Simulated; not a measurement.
# TaCuN2: the effect of functional

The system is TaCuN2.

```
Ta Cu N
1.0
     1.55748    0.89921    5.77365
    -1.55748    0.89921    5.77365
     0.00000   -1.79842    5.77365
Ta Cu N
1 1 2
Cartesian
  0.0000 0.0000 8.6605
  0.0000 0.0000 0.0000
  0.0000 0.0000 15.2598
  0.0000 0.0000 2.0612
```

The cell isn't the ideal one: volume scaled by 0.98.

Alike in all runs:

| Quantity | Value |
| --- | --- |
| Program | unnamed code |
| Task | single point |
| Potentials or basis | built-in PAW |
| k mesh | 10 × 10 × 10 |
| Occupations | fermi-dirac, width 0.05 eV |
| Spin | no spin polarisation |

| functional | cutoff | gap on the mesh (eV) | pressure (GPa) | largest force (eV/Å) |
| --- | --- | --- | --- | --- |
| LDA | 420 eV (not typed: the program's choice for these potentials) | ? | ? | ? |
| PBEsol | 420 eV (not typed: the program's choice for these potentials) | 0.94 | 23.3 | 6.85 |
| r2SCAN | 500 eV (not typed: the program's choice for these potentials) | 1.33 | 26.9 | 7.17 |

Question: What does the run with functional LDA give?

Answer: gap on the mesh 0.92 eV; pressure 18.0 GPa; largest force 6.76 eV/Å.

Caveats: spin-orbit coupling is left out, which moves the levels of the heavy elements; the PAW data sets come from PBE, with cores solved anew for the run's functional, which leaves a small shift of forces and pressure; forces of over 1 eV/Å show positions far from the minimum, so gaps and moduli don't describe the material at rest.

A k mesh can miss the band edges.

Runs at the PBE level aren't shown here.

Wall time of the runs with 4 atoms in the input: PBEsol single point, 8.3 s on 2 threads of Arm Neoverse N1; LDA single point, 9.5 s on 2 threads of Arm Neoverse N1; r2SCAN single point, 14 s on 2 threads of Intel Xeon at 2.7 GHz. Launch command: `dft run input.yaml --threads 2 --pin off --max-ram 5632MiB --backend cpu --events-out ev --progress --plain --runs-dir out`. Each time covers all that its run computed. The hosts were shared, so the times are rough. The program was a development build.
